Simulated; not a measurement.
Does relaxation matter for the field gradients of TeO₂?

Start: a structure deposited in the COD, taken as it stands.

```cif
data_TeO2
_symmetry_space_group_name_H-M 'P4_12_12'
_symmetry_Int_Tables_number 92
_cell_length_a 4.8122
_cell_length_b 4.8122
_cell_length_c 7.6157
_cell_angle_alpha 90.000
_cell_angle_beta 90.000
_cell_angle_gamma 90.000
loop_
_atom_site_label
_atom_site_type_symbol
_atom_site_symmetry_multiplicity
_atom_site_Wyckoff_symbol
_atom_site_fract_x
_atom_site_fract_y
_atom_site_fract_z
Te Te 4 a 0.0279 0.0279 0.0000
O O 8 b 0.1450 0.2620 0.1870
```

One atom of each set is listed.

The numbers come from a DFT calculation (PBE, plane waves and PAW, scalar-relativistic, 420 eV cutoff, Γ-centred 4×4×3 k-points, Fermi–Dirac smearing 0.02 eV).

The largest force at the start is 0.52 eV/Å. Relaxing the ions at fixed cell moves them by 0.063 Å at most (atom 9, O) and 0.059 Å rms.

| site | moved (Å) | first shell before | first shell after | V_zz before (10²¹ V/m²) | η before |
| --- | --- | --- | --- | --- | --- |
| Te | 0.049 | 4 O at 1.90–2.08 Å | 4 O at 1.92–2.14 Å | -43.8 | 0.27 |
| O | 0.063 | 2 Te at 1.90–2.08 Å, angle 139° | 2 Te at 1.92–2.14 Å, angle 137° | 12.51 | 0.47 |

Q: What are V_zz and η after the relaxation?

A: 

```csv
site,V_zz after,η after,change of V_zz
Te,-42.7,0.33,+1.06
O,12.24,0.49,-0.27
```

The largest change of V_zz is on Te, from -43.8 to -42.7. In per cent, |V_zz| changes by -2 on Te, -2 on O (all sites that start above 0.5).

Without spin–orbit coupling the gradients at and beside Te can be off by some per cent, at some sites by more.

Time and hardware: of two timed runs behind this (inputs of 12 atoms), the shorter needed 15 s of wall time and the longer 34 s, on one thread of Arm Neoverse V2. Launch command: `dft run input.yaml --threads 1 --pin off --max-ram 2560MiB --backend cpu --events-out ev --progress --plain --runs-dir out`. The hosts were shared, so the times are rough. The program was a development build.
